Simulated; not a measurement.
## MgAu: the change of phonon heat capacity and phonon entropy with temperature

Results calculated with an electronic-structure code, not measured. Harmonic phonon free energy (zero-point part included), entropy and heat capacity at constant volume from interpolated force constants; periodic cell, basis, potentials, k mesh and filling as listed.

Structure of every row (space group Pm-3m, No. 221):
```
MgAu
1.0
      3.2590     0.0000     0.0000
      0.0000     3.2590     0.0000
      0.0000     0.0000     3.2590
Mg Au
1 1
Direct
  0.50000 0.50000 0.50000
  0.00000 0.00000 0.00000
```

Settings of every row: functional PBE; dispersion none; potentials PAW; wave cutoff 510 eV; density cutoff 2040 eV; k mesh 6x6x6; k shift 0x0x0; occupations fermi dirac; smearing width 0.05 eV; spin none; phonon method finite displacements; phonon supercell 2x2x2; dipole term of polar modes left out.

Limits: coarse k mesh, up to 40 meV an atom off; volume not checked for rest; no spin-orbit coupling, which can matter with elements this heavy.

```csv
row,temperature (K),phonon heat capacity (k_B/atom),phonon entropy (k_B/atom),phonon free energy (meV/atom)
1,200,2.655,3.632,-4.39
2,300,2.835,4.749,-40.77
3,400,2.904,5.575,-85.41
4,500,?,?,?
5,600,2.957,6.765,-192.42
```

Question: what phonon heat capacity and phonon entropy should row 4 give?

Worked fit of phonon heat capacity. At high temperature a harmonic heat capacity falls short of its limit by a term in 1/T², so take t = (100 K / T)². The shown rows have t = 0.25, 0.11111, 0.0625, 0.02778. Least squares give phonon heat capacity = 2.9998 − 1.5715 × t + 0.77 × t² k_B/atom; a straight line predicts inner rows, each left out in turn, worse (root mean square 0.0051 against 0.0013 k_B/atom). The rows lie off it by 0.000, 0.000, -0.001, 0.000. The constant, 2.9998 k_B/atom, is to be held against the harmonic limit of 3 k_B an atom. The withheld row has t = 0.04, so the fit gives 2.9998 − 1.5715 × (0.04) + 0.77 × (0.04)² = 2.938 k_B/atom.

The calculation gave 2.938 k_B/atom. The fit meets it to the printed digit.

Worked fit of phonon entropy. Entropy rises as the heat capacity times the change of ln T, so take t = ln(T / 300 K). The shown rows have t = -0.4055, 0, 0.2877, 0.6931. Least squares give phonon entropy = 4.7516 + 2.8155 × t + 0.1304 × t² k_B/atom; a straight line predicts inner rows, each left out in turn, worse (root mean square 0.026 against 0.0055 k_B/atom). The rows lie off it by 0.001, -0.003, 0.003, -0.001. The slope at t = 0, 2.82 k_B/atom, estimates the heat capacity at 300 K. The withheld row has t = 0.5108, so the fit gives 4.7516 + 2.8155 × (0.5108) + 0.1304 × (0.5108)² = 6.224 k_B/atom.

The calculation gave 6.228 k_B/atom. The fit lies 0.004 k_B/atom (0.13 % of the column's range) below it; its largest miss of a shown row is 0.003 k_B/atom.

The other values of row 4: phonon free energy -136.37 meV/atom.

Timing: the run behind this (2 atoms in its input) took 51 s (wall time) on one thread of Intel Xeon Platinum 8259CL (Skylake/Cascade Lake). The host was shared, so the time is rough. The program was a development build.
